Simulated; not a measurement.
MgS: the effect of functional

Crystal: MgS.

```xyz
4
Lattice="4.1138 0.0000 0.0000 -2.0569 3.5626 0.0000 0.0000 0.0000 6.5584" Properties=species:S:1:pos:R:3 pbc="T T T"
S     2.0569    1.1875    5.7665
S     0.0000    2.3751    2.4873
Mg    0.0000    2.3751    6.5306
Mg    2.0569    1.1875    3.2514
```

The cell comes from a database or a generator and needn't be the stable form of this composition.

The cell isn't the ideal one: volume scaled by 1.06.

Alike in all runs:

| Quantity | Value |
| --- | --- |
| Program | unnamed code |
| Task | single point |
| Potentials or basis | all-electron LAPW, scalar-relativistic |
| Cutoff | 184 eV (chosen from the basis error) |
| Basis error allowed | 0.002 eV/atom |
| k mesh | 8 × 8 × 4 |
| Occupations | fermi-dirac, width 0.05 eV |
| Spin | no spin polarisation |

```tsv
functional	gap on the mesh (eV)	pressure (GPa)	largest force (eV/Å)
LDA	2.87	-4.8	0.06
PBEsol	?	?	?
r2SCAN	3.82	-3.1	0.06
```

What does the run with functional PBEsol give?

gap on the mesh 3.00 eV; pressure -3.3 GPa; largest force 0.05 eV/Å.

Wall-clock times with 4 atoms in the input: LDA single point, 7.3 s on 2 threads of Arm Neoverse V2; r2SCAN single point, 8.9 s on 2 threads of Arm Neoverse V2; PBEsol single point, 9.8 s on 2 threads of Arm Neoverse V1. Each time covers all that its run computed. The hosts were shared with other jobs. The program was a development build.
